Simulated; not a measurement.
## Bands of NbRh

```
CELL_PARAMETERS angstrom
4.51000 0.00000 0.00000
0.00000 2.81300 0.00000
0.00000 0.00000 4.80800
ATOMIC_POSITIONS crystal
Nb 0.25000 0.00000 0.18200
Nb 0.75000 0.00000 0.81800
Rh 0.25000 0.50000 0.67200
Rh 0.75000 0.50000 0.32800
```

Atom numbers follow the list: Nb1, Nb2, Rh3, Rh4.

The cell comes from COD entry 1522782, which wasn't checked; take it as a given geometry.

Computed with DFT, PBE, all-electron LAPW, scalar-relativistic.

The runs use a Γ-centred 8×13×8 k mesh, Fermi–Dirac smearing of 0.03 eV, basis error target 0.5 meV/atom, no spin polarisation.

Points in fractions of the reciprocal vectors of this cell: Γ (0, 0, 0), X (0.5, 0, 0), S (0.5, 0.5, 0), Y (0, 0.5, 0), Z (0, 0, 0.5), U (0.5, 0, 0.5), R (0.5, 0.5, 0.5), T (0, 0.5, 0.5). The path joins them by straight lines in the order Γ–X–S–Y–Γ–Z–U–R–T; legs that retrace an earlier one aren't tabulated. Energies are in eV from the Fermi level.

**Question.** Is there a gap?

**Answer.** none: bands cross the Fermi level, a metal.

**Question.** List the levels between -14 and 8 eV at the symmetry points.

**Answer.** 
Γ: -7.12, -5.29, -5.22, -4.88, -4.65, -2.46, -2.34, -2.25, -1.62, -1.62, -1.56, -1.25, -0.60, -0.12, -0.11, 0.29, 1.50, 3.04, 3.40, 3.67, 4.18, 4.32, 5.23, 7.07
X: -5.35 (×2), -4.99 (×2), -3.90 (×2), -2.25 (×2), -2.18 (×2), -1.14 (×2), -1.12 (×2), 1.10 (×2), 1.75 (×2), 2.80 (×2), 4.08 (×2), 4.85 (×2)
S: -4.44 (×2), -4.26 (×2), -3.16 (×2), -3.04 (×2), -2.38 (×2), -1.01 (×2), -0.80 (×2), 0.64 (×2), 1.30 (×2), 4.19 (×2), 5.60 (×2), 7.36 (×2)
Y: -4.41, -4.13, -3.94, -3.86, -3.63, -3.50, -2.98, -2.90, -2.66, -2.25, -1.95, -0.83, -0.60, -0.58, -0.22, 0.73, 1.94, 2.74, 3.01, 4.13, 5.10, 6.89
Z: -5.46, -5.19, -4.58, -4.42, -3.77, -3.16, -2.72, -2.19, -1.86, -1.59, -1.53, -1.52, -1.16, -1.01, -0.61, -0.32, 0.16, 1.69, 2.32, 2.78, 3.27, 4.50, 6.92
U: -4.63 (×2), -4.15 (×2), -3.61 (×2), -2.73 (×2), -1.77 (×2), -1.51 (×2), -1.04 (×2), -0.88 (×2), 1.77 (×2), 1.98 (×2), 3.67 (×2), 4.08 (×2)
R: -5.25 (×2), -5.16 (×2), -3.81 (×2), -3.78 (×2), -1.03 (×2), 0.61 (×2), 1.03 (×2), 1.86 (×2), 1.97 (×2), 3.86 (×2), 4.23 (×2), 5.26 (×2)
T: -5.17, -5.15, -4.60, -4.51, -4.42, -4.35, -2.90, -2.42, -1.82, -1.50, -0.85, -0.59, -0.16, 0.07, 1.31, 1.43, 1.80, 4.02, 4.07, 4.20, 4.89, 6.34, 6.94, 7.68

The run behind this (4 atoms in its input) took 2.7 min of wall time on one thread (processor not recorded). The program was a development build.
